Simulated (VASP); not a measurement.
# HgSe (Fm-3m) in VASP: notebook, part 2 of 2

VASP 6.6.1. The steps go on from the part before.

### Step 3. Single point, PBE

INCAR reads:

```
SYSTEM = HgSe
PREC = Accurate ; ENCUT = 450
EDIFF = 1E-7 ; ISMEAR = 0
SIGMA = 0.02 ; LREAL = .False.
LASPH = .True. ; NELM = 60
ALGO = Normal ; ISIF = 2
LWAVE = .False. ; LCHARG = .False.
GGA = PE ; NBANDS = 20
```

KPOINTS reads:

```
Automatic mesh
0
Gamma
  4 4 4
  0 0 0
```

POSCAR reads:

```
HgSe
1.0
    0.0000000000      2.9046120000      2.9046120000
    2.9046120000      0.0000000000      2.9046120000
    2.9046120000      2.9046120000      0.0000000000
Hg Se
1 1
Direct
    0.0000000000      0.0000000000      0.0000000000
    0.5000000000      0.5000000000      0.5000000000
```

Potentials or basis: VASP PAW PBE potentials, release 64 (Hg_sv_GW, Se_GW).

Started as:

```
cat potpaw_PBE.64/Hg_sv_GW/POTCAR potpaw_PBE.64/Se_GW/POTCAR > POTCAR
mpirun -np 1 vasp_std > vasp.out
```

Run time: 12 s. Hardware: 1 thread of Intel Xeon Platinum 8259CL at 2.50GHz (Skylake/Cascade Lake), shared host; peak memory 0.16 GiB.

The run converged. Its results:

```yaml
Free_energy: -3.7341 eV
Pressure: -1.0 GPa
Band_gap_on_the_k_mesh: none (metal or under the smearing width)
```

Levels at points of the mesh, in eV from the Fermi level:
```csv
k point,band 11,band 12,band 13,band 14,band 15,band 16
"(0.00, 0.00, 0.00)",-1.63,-1.13,-1.13,-1.13,8.95,8.95
"(0.50, 0.00, 0.00)",-5.29,0.00,0.00,2.64,4.10,4.92
"(0.50, 0.50, 0.00)",-4.34,-2.45,-2.45,-2.36,5.95,8.98
```

Caveat: the k mesh is coarse (spacing up to 0.47 Å⁻¹), so the values aren't converged. The run has no spin-orbit coupling, so splittings on Hg are missing.

### Step 4. Single point, PBE

INCAR reads:

```
ALGO = Normal ; EDIFF = 1E-6
ENCUT = 500 ; GGA = PE
ISIF = 2 ; ISMEAR = 0
LASPH = T ; LCHARG = T
LELF = T ; LREAL = F
LVHAR = T ; LWAVE = F
NBANDS = 20 ; NELM = 60
PREC = Accurate ; SIGMA = 0.02
```

KPOINTS reads:

```
k-points
0
Gamma
  3 3 3
```

POSCAR is that of step 3.

Potentials or basis: VASP PAW PBE potentials, release 64 (Hg_sv_GW, Se_GW).

Started as:

```
cat potpaw_PBE.64/Hg_sv_GW/POTCAR potpaw_PBE.64/Se_GW/POTCAR > POTCAR
mpirun -np 1 vasp_std > vasp.out
```

OUTCAR:

```text
EDIFF = 1E-6
   ENCUT = 500
   GGA = PE
   ISIF = 2
   ISMEAR = 0
   LASPH = T
   LREAL = F
   NELM = 60
   PREC = Accurate

 ion  position               nearest neighbor table
   1  0.000  0.000  0.000-   2 2.90   2 2.90   2 2.90   2 2.90   2 2.90   2 2.90
   2  0.500  0.500  0.500-   1 2.90   1 2.90   1 2.90   1 2.90   1 2.90   1 2.90

  LATTYP: Found a face centered cubic cell.
 ALAT       =     5.8092240000

  Lattice vectors:

 A1 = (   0.0000000000,   2.9046120000,   2.9046120000)
 A2 = (   2.9046120000,   0.0000000000,   2.9046120000)
 A3 = (   2.9046120000,   2.9046120000,   0.0000000000)

Analysis of symmetry for initial positions (statically):
=====================================================================
 Subroutine PRICEL returns:
 Original cell was already a primitive cell.

 Routine SETGRP: Setting up the symmetry group for a
 face centered cubic supercell.

 Subroutine GETGRP returns: Found 48 space group operations
 (whereof 48 operations were pure point group operations)
[... 138 lines left out ...]
  ext. energy  EPLUGINS =         0.00000000
  ---------------------------------------------------
  free energy    TOTEN  =        -3.31626929 eV

  energy without entropy =       -3.30805378  energy(sigma->0) =       -3.31216154

 E-fermi :   3.9965     XC(G=0): -10.2259

 val. band max:        3.9901291464   @ k =   0.3333   0.0000   0.0000
 cond. band min:       5.4495547085   @ k =  -0.3333   0.3333   0.0000
 fundamental gap:      1.4594255620
 Fermi energy:         3.9964754013

 k-point     1 :       0.0000    0.0000    0.0000
  band No.  band energies     occupation
      1    -110.2783      2.00000
      2     -58.6337      2.00000
      3     -58.6337      2.00000
      4     -58.6337      2.00000
      5      -9.1073      2.00000
      6      -2.1662      2.00000
[... 81 lines left out ...]
     19      15.6257      0.00000
     20      18.3675      0.00000

------------------------ aborting loop because EDIFF is reached ----------------------------------------

  FORCE on cell =-STRESS in cart. coord.  units (eV):
  Direction    XX          YY          ZZ          XY          YZ          ZX
  --------------------------------------------------------------------------------------
  -------------------------------------------------------------------------------------
  Total        0.3743401      0.3743401      0.3743401     -0.0000000      0.0000000     -0.0000000
  in kB       12.2372148     12.2372148     12.2372148     -0.0000000      0.0000000     -0.0000000
  external PRESSURE =      12.2372148 kB  Pullay stress =       0.0000000 kB

 VOLUME and BASIS-vectors are now :
 -----------------------------------------------------------------------------
  energy-cutoff  :      500.00
  volume of cell :       49.01
      direct lattice vectors                 reciprocal lattice vectors
     0.000000000  2.904612000  2.904612000    -0.172140031  0.172140031  0.172140031
     2.904612000  0.000000000  2.904612000     0.172140031 -0.172140031  0.172140031
     2.904612000  2.904612000  0.000000000     0.172140031  0.172140031 -0.172140031

 POSITION                                       TOTAL-FORCE (eV/Angst)
 -----------------------------------------------------------------------------------
      0.00000      0.00000      0.00000        -0.000000     -0.000000      0.000000
      2.90461      2.90461      2.90461         0.000000      0.000000     -0.000000
 -----------------------------------------------------------------------------------
    total drift:                               -0.000000      0.000000      0.000000

  FREE ENERGIE OF THE ION-ELECTRON SYSTEM (eV)
  ---------------------------------------------------
  free  energy   TOTEN  =        -3.3162692893 eV

  energy  without entropy=       -3.3080537822  energy(sigma->0) =       -3.31216154
```

stdout:

```text
POSCAR found type information on POSCAR HgSe
 POSCAR found :  2 types and       2 ions
 scaLAPACK will be used
 LDA part: xc-table for (Slater+PW92), standard interpolation
 POSCAR, INCAR and KPOINTS ok, starting setup
 FFT: planning ... GRIDC
 FFT: planning ... GRID_SOFT
 FFT: planning ... GRID
 WAVECAR not read
 entering main loop
```

It took 6.9 s on 1 thread of Intel Xeon 6975P-C (Granite Rapids), shared host; peak memory 0.17 GiB.

What came out:

```
Free energy            : -3.3163 eV
Pressure               : 1.2 GPa
Band gap on the k mesh : none (metal or under the smearing width)
```

Levels at points of the mesh, in eV from the Fermi level:
```
           k point  band 9  band 10  band 11  band 12  band 13  band 14  band 15  band 16  band 17  band 18
(0.00, 0.00, 0.00)   -6.15    -6.15    -1.27    -0.83    -0.83    -0.83     9.31     9.31     9.31     9.75
```

Caveat: the k mesh is coarse (spacing up to 0.62 Å⁻¹), so the values aren't converged. The run has no spin-orbit coupling, so splittings on Hg are missing.

### Step 5. Single point, PBE

INCAR reads:

```
PREC = Accurate ; ENCUT = 500
EDIFF = 1E-6 ; ISMEAR = 0
SIGMA = 0.02 ; LREAL = F
LASPH = T ; NELM = 100
ALGO = Normal ; ISIF = 2
LWAVE = F ; LCHARG = F
GGA = PE
```

KPOINTS reads:

```
regular mesh
0
Gamma
  4 4 4
```

POSCAR is that of step 4.

Started as:

```
cat potpaw_PBE.64/Hg_sv_GW/POTCAR potpaw_PBE.64/Se_GW/POTCAR > POTCAR
mpirun -np 1 vasp_std > vasp.out
```

It took 6.9 s on 1 thread of Intel Xeon 6975P-C (Granite Rapids), shared host; peak memory 0.17 GiB.

The run converged. Its results:

| Item | Value |
| --- | --- |
| Free energy | -3.7375 eV |
| Pressure | -0.3 GPa |
| Band gap on the k mesh | none (metal or under the smearing width) |

Levels at points of the mesh, in eV from the Fermi level:
```
           k point  band 9  band 10  band 11  band 12  band 13  band 14  band 15  band 16  band 17
(0.00, 0.00, 0.00)   -6.56    -6.56    -1.63    -1.13    -1.13    -1.13     8.95     8.95     8.95
(0.50, 0.00, 0.00)   -6.32    -6.32    -5.29     0.00     0.00     2.64     4.11     4.92     4.92
(0.50, 0.50, 0.00)   -6.24    -5.79    -4.34    -2.45    -2.45    -2.36     5.95     8.98     9.73
```

Caveat: the k mesh is coarse (spacing up to 0.47 Å⁻¹), so the values aren't converged. The run has no spin-orbit coupling, so splittings on Hg are missing.

### Step 6. Overview

| k mesh | cutoff (eV) | gap on the mesh (eV) | pressure (GPa) |
| --- | --- | --- | --- |
| 4 × 4 × 4 | 500 | none | -0.3 |
| 4 × 4 × 4 | 450 | none | -1.0 |
| 3 × 3 × 3 | 500 | none | 1.2 |

Alike in all rows: task single point; level PBE; potentials or basis VASP PAW PBE potentials, release 64 (Hg_sv_GW, Se_GW); no spin polarisation; cell as given; smearing gaussian 0.02 eV; the mesh is coarse, so values aren't converged.

Caveats: all runs use coarse meshes.

Total energies depend on the potentials used, so only differences within one code and one set of settings carry meaning.
